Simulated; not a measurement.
**SiO2: a kick along a soft mode**

Aim: for SiO2, push the atoms along a low mode and relax.

Method: DFT PBE, scalar-relativistic, plane waves, PAW.

### 1 Starting point

It takes space group P6_422 (No. 181, hexagonal). The conventional cell has a = 5.105 Å, b = 5.105 Å, c = 5.585 Å, α = 90.00°, β = 90.00°, γ = 120.00°. Si (site symmetry 222) is surrounded by 4 O at 1.62 Å. O (site symmetry 2) has 2 Si at 1.62 Å in its first shell of neighbours.

Structure file:

```
CELL_PARAMETERS angstrom
5.10538 0.00000 0.00000
-2.55269 4.42139 0.00000
0.00000 0.00000 5.58505
ATOMIC_POSITIONS crystal
Si 0.00000 0.50000 0.33333
Si 0.50000 0.50000 0.66667
Si 0.50000 0.00000 0.00000
O 0.58396 0.79198 0.83333
O 0.79198 0.58396 0.50000
O 0.79198 0.20802 0.16667
O 0.41604 0.20802 0.83333
O 0.20802 0.41604 0.50000
O 0.20802 0.79198 0.16667
```

It goes back to an entry of the Materials Project, which need not be the stable form.

It is the result of an earlier relaxation at this level (volume 14.01 Å³/atom; gap on the mesh: 5.55 eV).

### 2 The reference cell

The reference gives a free energy of -5322.1924 eV, pressure 0.01 GPa, largest force 0.000 eV/Å and gap on the mesh 5.55 eV. It was computed beforehand with the settings of the runs below.

### 3 Breaking the symmetry

The atoms are moved along a mode of 55i cm⁻¹:

```csv
atom,ux (Å),uy (Å),uz (Å)
Si1,0.026,-0.045,0.000
Si2,0.026,0.045,0.000
Si3,-0.052,0.000,0.000
O4,-0.056,0.097,-0.100
O5,0.112,0.000,0.100
O6,-0.056,-0.097,0.100
O7,-0.056,0.097,0.100
O8,0.112,0.000,-0.100
O9,-0.056,-0.097,-0.100
```

### 4 Relaxing from there

input.yaml

```yaml
crystal:
  lattice:
    - [5.1053779309, 0.0, 0.0]
    - [-2.5526889655, 4.4213869841, 0.0]
    - [0.0, 0.0, 5.585046796]
  atoms:
    - { symbol: Si, position: [0.0, 0.4897445228, 0.3333333333] }
    - { symbol: Si, position: [0.5102554772, 0.5102554772, 0.6666666667] }
    - { symbol: Si, position: [0.4897445228, 0.0, 0.0] }
    - { symbol: O, position: [0.5839605948, 0.8138722677, 0.815421053] }
    - { symbol: O, position: [0.8138722677, 0.5839605948, 0.5179122803] }
    - { symbol: O, position: [0.7700883271, 0.1861277323, 0.184578947] }
    - { symbol: O, position: [0.4160394052, 0.2299116729, 0.8512456136] }
    - { symbol: O, position: [0.2299116729, 0.4160394052, 0.4820877197] }
    - { symbol: O, position: [0.1861277323, 0.7700883271, 0.1487543864] }
basis:
  ecutwfc: 420
kpoints:
  mp_grid: { grid: [6, 6, 4] }
hamiltonian:
  xc: pbe
scf:
  occupations: { method: gaussian, width: 0.05 }
output:
  forces: true
  stress: true
  eigenvalues: true
relax:
  adjacent_minimum: "off"
  f_tol: 0.008
  max_steps: 80
  cell: { stress_tol: 0.08 }
```

Command:

```console
$ dft run input.yaml --threads 2 --pin off --max-ram 5120MiB --backend cpu --events-out ev --progress --plain --runs-dir out
```

What it wrote:

```text
Warning: RAYON_NUM_THREADS=2 ignored (pool sized by the plan → 2); use --threads N
Engine: dft, aarch64-unknown-linux-gnu
Pseudopotentials: kind: paw
Pseudopotential: Si, paw, valence charge 4, recommended cutoff 420 eV (normal), Si.paw
Pseudopotential: O, paw, valence charge 6, recommended cutoff 420 eV (normal), O.paw
Functional definition: PBE
  parameter kappa = 0.804
  parameter beta = 0.06672455060314922
  exchange = pbe_x(kappa = kappa, mu = beta*pi^2/3)
  correlation = pbe_c(beta = beta)
Crystal: 9 atoms, lattice volume = 126.070 Å³
Basis set: ecut = 420 eV, 2485 PW (Γ), exchange–correlation on 72×72×80 points (8 copies of the dense FFT grid, shifted against one another)
Bands: 33, of which v1, the nominal top of the filled ones, is band 24 counted from 1 (23 counted from 0)
Symmetry: 6 space group operations
Space group: P3121 (ITA 152), of the structure as read, at distance tolerance 5.0e-5 Å
k-points: 24 of 144 (time reversal used)
Non-local potential: Si, projectors of the file, l = 0: 2, l = 1: 2, l = 2: 2
Non-local potential: O, projectors of the file, l = 0: 2, l = 1: 2, l = 2: 1
PAW form: soft (Blöchl's): semilocal exchange-correlation on the pseudo side does not see the compensation charge
PAW one-centre angular grid: Si, 110 points (default); XC on 64 Gauss nodes
PAW one-centre angular grid: O, 110 points (default); XC on 64 Gauss nodes
Initial density: superposition of atomic densities (neutral atoms: chi_scale 0, normalization atom), corrected by the library's trained network
Initial wavefunctions: pseudopotential atomic-orbital guess
Functional: x = pbe(κ = 0.804, μ = 0.2195149727645171), c = pbe(β = 0.06672455060314922)
SCF iter   1: F=—  HF=-5322.195589 eV  |F-HF|=—  |Δ(HF+E_count)|=         —  Δρ=1.74e-3  dr2=2.45e-3  ethr=1.77e-3  ⟨swp⟩=6.6  Hψ=4328  notcnv=0  defer=18
preconditioner: auto → Resta (q_TF=auto, 2.323 Å⁻¹)  ε∞=2.9  [insulator: Δε(μ)=5.506 eV  Ē_g=16.501 eV  σ=0.050 eV  W_gap=1.00  n_scr=22 (ndim 8)  ℏωp=22.9 eV  f_vac=0.192  D(μ)=0.00/eV (n_scr^D=0)  ε∞_Penn≈2.9]
SCF iter   2: F=—  HF=-5322.197181 eV  |F-HF|=—  |Δ(HF+E_count)|=   1.59e-3  Δρ=5.98e-4  dr2=1.89e-4  ethr=5.10e-6  ⟨swp⟩=2.2  Hψ=1515  notcnv=0  defer=32
SCF iter   3: F=—  HF=-5322.197564 eV  |F-HF|=—  |Δ(HF+E_count)|=   3.83e-4  Δρ=2.59e-4  dr2=4.87e-5  ethr=3.93e-7  ⟨swp⟩=2.6  Hψ=1373  notcnv=0  defer=32
SCF iter   4: F=—  HF=-5322.197678 eV  |F-HF|=—  |Δ(HF+E_count)|=   1.14e-4  Δρ=4.06e-5  dr2=2.11e-6  ethr=1.01e-7  ⟨swp⟩=2.0  Hψ=1176  notcnv=0  defer=32
SCF iter   5: F=—  HF=-5322.197681 eV  |F-HF|=—  |Δ(HF+E_count)|=   2.51e-6  Δρ=8.54e-6  dr2=1.34e-7  ethr=4.41e-9  ⟨swp⟩=3.0  Hψ=1518  notcnv=0  defer=32
SCF iter   6: F=-5322.197681 eV  HF=-5322.197681 eV  |F-HF|=6.52e-9  |Δ(HF+E_count)|=   2.05e-7  Δρ=1.69e-6  dr2=4.85e-9  ethr=2.08e-10  ⟨swp⟩=11.1  Hψ=3642  notcnv=0
SCF 1 converged in 6 iterations: F = -5322.197681 eV  dr2 = 4.85e-9
relax step   1: F+E_penalty+E_count = -5322.19768097 eV  Δ(F+E_penalty+E_count) = +0.000e0 eV  max|allowed force component| = 5.898e-2 eV/Å  Δτ_max = 0.0000 Å  P = -1.618 GPa  Ω = 126.070 Å³  (6 SCF iters, dr2 threshold 1.00e-7 eV, accepted)
Crystal: 9 atoms, lattice volume = 125.465 Å³
Basis set: ecut = 420 eV, 2461 PW (Γ), exchange–correlation on 72×72×80 points (8 copies of the dense FFT grid, shifted against one another)
Initial density: handed on by an earlier stage of this run
Initial wavefunctions: those handed on with the density
iter 1 solved again at ethr=2.82e-6 eV; its pass at ethr=3.10e-3 eV (dr2=1.35e-3 eV) is discarded
SCF iter   1: F=—  HF=-5322.204671 eV  |F-HF|=—  |Δ(HF+E_count)|=         —  Δρ=1.01e-3  dr2=1.16e-3  ethr=2.82e-6  ⟨swp⟩=2.2  Hψ=3201  notcnv=0
preconditioner: auto → Resta (q_TF=auto, 2.325 Å⁻¹)  ε∞=2.9  [insulator: Δε(μ)=5.561 eV  Ē_g=16.564 eV  σ=0.050 eV  W_gap=1.00  n_scr=22 (ndim 8)  ℏωp=23.0 eV  f_vac=0.186  D(μ)=0.00/eV (n_scr^D=0)  ε∞_Penn≈2.9]
SCF iter   2: F=—  HF=-5322.204328 eV  |F-HF|=—  |Δ(HF+E_count)|=   3.43e-4  Δρ=3.49e-4  dr2=1.14e-4  ethr=2.42e-6  ⟨swp⟩=2.0  Hψ=1223  notcnv=0
SCF iter   3: F=—  HF=-5322.204285 eV  |F-HF|=—  |Δ(HF+E_count)|=   4.30e-5  Δρ=1.59e-4  dr2=3.44e-5  ethr=2.38e-7  ⟨swp⟩=1.3  Hψ=897  notcnv=0
SCF iter   4: F=-5322.204280 eV  HF=-5322.204279 eV  |F-HF|=6.66e-7  |Δ(HF+E_count)|=   6.48e-6  Δρ=2.54e-5  dr2=6.69e-7  ethr=1.87e-9  ⟨swp⟩=6.2  Hψ=4603  notcnv=0
SCF 2 converged in 4 iterations: F = -5322.204280 eV  dr2 = 6.69e-7
relax step   2: F+E_penalty+E_count = -5322.20427952 eV  Δ(F+E_penalty+E_count) = -6.599e-3 eV  max|allowed force component| = 3.202e-2 eV/Å  Δτ_max = 0.0016 Å  P = -0.837 GPa  Ω = 125.465 Å³  energy of the carried Pulay correction = +2.097e-3 eV  (4 SCF iters, dr2 threshold 9.00e-7 eV, accepted)
Crystal: 9 atoms, lattice volume = 124.781 Å³
iter 1 solved again at ethr=3.68e-6 eV; its pass at ethr=3.10e-3 eV (dr2=1.76e-3 eV) is discarded
SCF iter   1: F=—  HF=-5322.208983 eV  |F-HF|=—  |Δ(HF+E_count)|=         —  Δρ=1.15e-3  dr2=1.50e-3  ethr=3.68e-6  ⟨swp⟩=3.0  Hψ=3562  notcnv=0
preconditioner: auto → Resta (q_TF=auto, 2.327 Å⁻¹)  ε∞=2.9  [insulator: Δε(μ)=5.596 eV  Ē_g=16.613 eV  σ=0.050 eV  W_gap=1.00  n_scr=22 (ndim 8)  ℏωp=23.0 eV  f_vac=0.184  D(μ)=0.00/eV (n_scr^D=0)  ε∞_Penn≈2.9]
SCF iter   2: F=—  HF=-5322.208542 eV  |F-HF|=—  |Δ(HF+E_count)|=   4.41e-4  Δρ=4.10e-4  dr2=1.59e-4  ethr=3.12e-6  ⟨swp⟩=2.0  Hψ=1224  notcnv=0
SCF iter   3: F=—  HF=-5322.208494 eV  |F-HF|=—  |Δ(HF+E_count)|=   4.83e-5  Δρ=1.85e-4  dr2=4.60e-5  ethr=3.32e-7  ⟨swp⟩=1.0  Hψ=792  notcnv=0
SCF iter   4: F=—  HF=-5322.208488 eV  |F-HF|=—  |Δ(HF+E_count)|=   5.18e-6  Δρ=3.07e-5  dr2=9.02e-7  ethr=9.58e-8  ⟨swp⟩=3.0  Hψ=1444  notcnv=0
SCF iter   5: F=-5322.208490 eV  HF=-5322.208489 eV  |F-HF|=2.79e-8  |Δ(HF+E_count)|=   1.10e-6  Δρ=5.31e-6  dr2=2.20e-8  ethr=1.87e-9  ⟨swp⟩=7.7  Hψ=3676  notcnv=0
SCF 3 converged in 5 iterations: F = -5322.208490 eV  dr2 = 2.20e-8
relax step   3: F+E_penalty+E_count = -5322.20848951 eV  Δ(F+E_penalty+E_count) = -4.210e-3 eV  max|allowed force component| = 2.129e-2 eV/Å  Δτ_max = 0.0025 Å  P = +0.043 GPa  Ω = 124.781 Å³  energy of the carried Pulay correction = +4.479e-3 eV  (5 SCF iters, dr2 threshold 9.00e-7 eV, accepted)
[... from here on, the SCF cycles and remarks between the steps are left out ...]
relax step   4: F+E_penalty+E_count = -5322.21688317 eV  Δ(F+E_penalty+E_count) = -8.394e-3 eV  max|allowed force component| = 1.037e-1 eV/Å  Δτ_max = 0.0466 Å  P = +0.187 GPa  Ω = 123.792 Å³  energy of the carried Pulay correction = +7.947e-3 eV  (7 SCF iters, dr2 threshold 2.83e-8 eV, accepted)
relax step   5: F+E_penalty+E_count = -5322.22846462 eV  Δ(F+E_penalty+E_count) = -1.158e-2 eV  max|allowed force component| = 6.459e-2 eV/Å  Δτ_max = 0.0558 Å  P = +0.283 GPa  Ω = 122.431 Å³  energy of the carried Pulay correction = +1.276e-2 eV  (6 SCF iters, dr2 threshold 6.73e-7 eV, accepted)
relax step   6: F+E_penalty+E_count = -5322.23466528 eV  Δ(F+E_penalty+E_count) = -6.201e-3 eV  max|allowed force component| = 7.701e-3 eV/Å  Δτ_max = 0.0426 Å  P = -0.023 GPa  Ω = 121.462 Å³  energy of the carried Pulay correction = +1.623e-2 eV  (6 SCF iters, dr2 threshold 3.02e-7 eV, accepted)
relax step   7: F+E_penalty+E_count = -5322.23543802 eV  Δ(F+E_penalty+E_count) = -7.727e-4 eV  max|allowed force component| = 1.363e-2 eV/Å  Δτ_max = 0.0082 Å  P = -0.077 GPa  Ω = 121.252 Å³  energy of the carried Pulay correction = +1.698e-2 eV  (7 SCF iters, accepted)
relax step   8: F+E_penalty+E_count = -5322.23543521 eV  Δ(F+E_penalty+E_count) = +2.812e-6 eV  max|allowed force component| = 3.107e-4 eV/Å  Δτ_max = 0.0020 Å  P = +0.002 GPa  Ω = 121.261 Å³  energy of the carried Pulay correction = +1.695e-2 eV  (5 SCF iters, dr2 threshold 2.96e-8 eV, accepted)
relax step   9: F+E_penalty+E_count = -5322.22189732 eV  Δ(F+E_penalty+E_count) = +1.354e-2 eV  max|allowed force component| = 2.912e-4 eV/Å  Δτ_max = 0.0000 Å  P = -0.219 GPa  Ω = 121.261 Å³  stress off target by 2.22e-1 GPa  SCF on the basis re-selected at this cell (its energy is not comparable with the rows above)  (5 SCF iters)
relax step  10: F+E_penalty+E_count = -5322.22475071 eV  Δ(F+E_penalty+E_count) = -2.853e-3 eV  max|allowed force component| = 2.068e-3 eV/Å  Δτ_max = 0.0154 Å  P = -0.005 GPa  Ω = 120.603 Å³  energy of the carried Pulay correction = +2.336e-3 eV  (6 SCF iters, dr2 threshold 1.23e-7 eV, accepted)
iter 1 solved again at ethr=1.62e-7 eV; its pass at ethr=3.10e-3 eV (dr2=7.76e-5 eV) is discarded
SCF iter   1: F=—  HF=-5322.222497 eV  |F-HF|=—  |Δ(HF+E_count)|=         —  Δρ=4.42e-5  dr2=3.50e-7  ethr=1.62e-7  ⟨swp⟩=3.2  Hψ=6535  notcnv=0
preconditioner: auto → Resta (q_TF=auto, 2.340 Å⁻¹)  ε∞=3.0  [insulator: Δε(μ)=5.677 eV  Ē_g=16.650 eV  σ=0.050 eV  W_gap=1.00  n_scr=22 (ndim 8)  ℏωp=23.4 eV  f_vac=0.150  D(μ)=0.00/eV (n_scr^D=0)  ε∞_Penn≈3.0]
SCF iter   2: F=—  HF=-5322.222504 eV  |F-HF|=—  |Δ(HF+E_count)|=   6.72e-6  Δρ=2.08e-5  dr2=9.12e-8  ethr=7.29e-10  ⟨swp⟩=2.2  Hψ=1372  notcnv=0
SCF iter   3: F=—  HF=-5322.222504 eV  |F-HF|=—  |Δ(HF+E_count)|=   1.38e-7  Δρ=7.96e-6  dr2=9.41e-9  ethr=1.90e-10  ⟨swp⟩=2.6  Hψ=1248  notcnv=0
SCF iter   4: F=-5322.222504 eV  HF=-5322.222504 eV  |F-HF|=7.82e-11  |Δ(HF+E_count)|=   2.45e-8  Δρ=3.51e-7  dr2=1.25e-10  ethr=1.00e-12  ⟨swp⟩=5.2  Hψ=3731  notcnv=0
SCF 11 converged in 4 iterations: F = -5322.222504 eV  dr2 = 1.25e-10
relax step  11: F+E_penalty+E_count = -5322.22250412 eV  Δ(F+E_penalty+E_count) = +2.247e-3 eV  max|allowed force component| = 2.080e-3 eV/Å  Δτ_max = 0.0000 Å  P = -0.026 GPa  Ω = 120.603 Å³  stress off target by 2.84e-2 GPa  SCF on the basis re-selected at this cell (its energy is not comparable with the rows above)  (4 SCF iters)
basis re-selected at this cell: Δ(F+E_penalty+E_count) = +2.247e-3 eV, ΔP = -0.021 GPa vs the last step (what re-selecting the basis moved, of the pressure what is left beyond the Pulay correction that the steps carried, after the strain that the cell walked since its last selection, with what the two solves' SCF thresholds leave and, on support functions, any second-order correction that the steps lacked; it is no measure of the basis error at this ecutwfc). This SCF's stress stands 2.84e-2 GPa from its target on what of the cell is left free (relax.cell.stress_tol is 8.00e-2 GPa) and its largest allowed force component is 2.08e-3 eV/Å (relax.f_tol is 8.00e-3 eV/Å): within both
SCF converged after 4 iterations
Free energy (F): -5322.222504 eV
Harris-Foulkes:  -5322.222504 eV  (|F-HF|=7.82e-11)
Internal energy: -5322.222504 eV  (E = F + TS)
E sigma→0 (E₀):  -5322.222504 eV
Fermi energy:    4.806125 eV
--- Per-component energies (eV) ---
  E_band       = -230.126016
  E_kinetic    = 1204.086043
  E_local      = -3063.325364  (includes V_loc(G=0)·N_el)
  E_nonlocal   = 359.388055
  E_hartree    = 1104.437385
  E_xc         = -611.681055
  E_vxc        = -709.852620  (∫ρ·V_xc dr)
  E_paw        = -2493.296864  (= ΣΔE_a)
  E_vpaw       = -229.312696  (= ΣTr[D̂ρ^β])
  E_aug_tail   = 0.015578  (compensation charges beyond the density's cutoff)
  E_ewald      = -1821.846281
  E_smearing   = -0.000000  (= −TS)
  E_closure    = -0.000000  (closes the sum)
  Σ components = -5322.222504   (vs F -5322.222504, Δ=0.00e0)
--- Forces (eV/Å), atoms counted from 1 ---
  atom   1  Si     0.00070387    -0.00121914     0.00000000
  atom   2  Si     0.00070387     0.00121914    -0.00000000
  atom   3  Si    -0.00140774    -0.00000000    -0.00000000
  atom   4  O      0.00131214     0.00164441    -0.00031117
  atom   5  O      0.00076803     0.00195856     0.00031117
  atom   6  O      0.00131214    -0.00164441     0.00031117
  atom   7  O     -0.00208018    -0.00031414     0.00031117
  atom   8  O      0.00076803    -0.00195856    -0.00031117
  atom   9  O     -0.00208018     0.00031414    -0.00031117
  max |Σ_I F_I| component: 5.90e-17 eV/Å
--- Stress (GPa, compression-positive) ---
       -0.024677       0.000000       0.000000
        0.000000      -0.024677       0.000000
        0.000000       0.000000      -0.028387
  P = ⅓ Tr σ = -0.0259 GPa (-0.259 kbar)
--- Band table (eV; the first three rows and the last of 24) ---
  k-point 0: bands = ["-17.2559", "-15.8173", "-15.8173", "-15.2201", "-15.1846", "-15.1846", "-6.2856", "-6.2856", "-3.4418", "-3.3341", "-3.1883", "-3.1883", "-0.8020", "-0.8020", "-0.6953", "-0.4273", "0.4726", "0.4731", "0.4731", "1.0242", "1.0242", "1.4849", "1.6349", "1.6349", "7.6445", "11.0518", "11.0518", "11.3007", "11.3007", "12.3772", "13.1885", "13.9215", "14.6017"]
  k-point 1: bands = ["-17.1428", "-16.3470", "-15.3789", "-15.2162", "-15.1953", "-15.1763", "-7.0896", "-5.2325", "-3.5822", "-3.4974", "-3.4966", "-2.7906", "-0.8766", "-0.6058", "-0.5842", "-0.2581", "0.2018", "0.3676", "0.4548", "0.5033", "0.9802", "1.6066", "1.6985", "1.8998", "8.2211", "10.7783", "10.9318", "10.9760", "11.8668", "12.5558", "12.6315", "13.8477", "14.1167"]
  k-point 2: bands = ["-16.8215", "-16.8215", "-15.2066", "-15.2066", "-15.2036", "-15.1731", "-7.3940", "-4.2348", "-4.2348", "-3.5972", "-3.5972", "-2.5829", "-0.6537", "-0.6537", "-0.5004", "0.0100", "0.0100", "0.1334", "0.1334", "0.4130", "0.8408", "1.8409", "1.8484", "1.8484", "9.5376", "9.5376", "10.7491", "11.5512", "11.5512", "12.4007", "13.1729", "13.1729", "13.5524"]
  k-point 23: bands = ["-16.7343", "-16.1125", "-16.1125", "-15.2676", "-15.2241", "-15.2241", "-5.7357", "-5.7357", "-4.5959", "-3.1058", "-3.1058", "-2.9453", "-1.1822", "-0.7615", "-0.7615", "0.0539", "0.0989", "0.0989", "1.0537", "1.0537", "1.0724", "1.2026", "1.4008", "1.4008", "10.3525", "11.5352", "11.5352", "11.7772", "11.7772", "11.8771", "12.5865", "12.5865", "13.4030"]
--- Relaxed structure (9 steps of the walk, 9 accepted, 2 SCFs on fresh bases) ---
  F+E_penalty+E_count = -5322.22250412 eV   max|allowed force component| = 2.080e-3 eV/Å   (the final SCF, on the basis selected at the relaxed cell)
  cell:  # Å, volume = 120.6029 Å³
    - [5.025770246612411, 2.841726547500572e-11, 1.013991291312403e-18]
    - [-2.512885123330816, 4.352444707136122, -3.895720010582259e-18]
    - [1.1092594690298585e-18, -4.280598876536791e-18, 5.513431408370864]
  atoms:
    - { symbol: Si, position: [-2.766523155705219e-17, 0.4772208703304361, 0.3333333333333333] }
    - { symbol: Si, position: [0.522779129669564, 0.5227791296695639, 0.6666666666666666] }
    - { symbol: Si, position: [0.4772208703304361, 3.7299991101875426e-19, 2.1229875289972308e-20] }
    - { symbol: O, position: [0.5853092771445816, 0.8398226064848214, 0.7955910401481116] }
    - { symbol: O, position: [0.8398226064848217, 0.5853092771445817, 0.537742293185222] }
    - { symbol: O, position: [0.7454866706597603, 0.1601773935151785, 0.20440895985188864] }
    - { symbol: O, position: [0.4146907228554183, 0.25451332934023974, 0.8710756265185552] }
    - { symbol: O, position: [0.2545133293402398, 0.4146907228554183, 0.46225770681477807] }
    - { symbol: O, position: [0.1601773935151786, 0.74548667065976, 0.12892437348144467] }
```

Run time: 59 s. Hardware: 2 threads of Arm Neoverse V1, shared host; peak memory 0.39 GiB.

Relaxation path:

| step | E - E(step 1) (eV/cell) | largest force component (eV/Å) | pressure (GPa) | volume (Å³) |
| --- | --- | --- | --- | --- |
| 1 | 0.0000 | 0.0590 | -1.62 | 126.07 |
| 2 | -0.0066 | 0.0320 | -0.84 | 125.47 |
| 3 | -0.0108 | 0.0213 | 0.04 | 124.78 |
| 4 | -0.0192 | 0.1037 | 0.19 | 123.79 |
| 5 | -0.0308 | 0.0646 | 0.28 | 122.43 |
| 6 | -0.0370 | 0.0077 | -0.02 | 121.46 |
| 7 | -0.0378 | 0.0136 | -0.08 | 121.25 |
| 8 | -0.0378 | 0.0003 | 0.00 | 121.26 |
| 9 | -0.0242 | 0.0003 | -0.22 | 121.26 |
| 10 | -0.0271 | 0.0021 | -0.01 | 120.60 |
| 11 | -0.0248 | 0.0021 | -0.03 | 120.60 |

Step 1 is the start. Steps 9, 11 each repeat the geometry before them on a plane-wave basis chosen anew, so the energy can jump there without any move.

|  | before | after | change |
| --- | --- | --- | --- |
| a (Å) | 5.105 | 5.026 | -1.6 % |
| b (Å) | 5.105 | 5.026 | -1.6 % |
| c (Å) | 5.585 | 5.513 | -1.3 % |
| volume (Å³/atom) | 14.01 | 13.40 | -4.3 % |
| shortest distance (Å) | 1.628 | 1.625 | -0.2 % |
| space group (0.01 Å) | P3_121 | P3_121 | same |

The run keeps the 6 symmetry operations of the start, so it could not have lowered the symmetry.

### 5 Outcome

| quantity | value |
| --- | --- |
| end of the relaxation, from the reference | -3.3 meV/atom |
| final space group | P3_121 (tolerance 0.01 Å; reference P6_422) |
| volume change | -4.34 % |

**Reading.** It ends 3.3 meV/atom below the reference in P3_121: the more symmetric structure was not the lowest nearby.
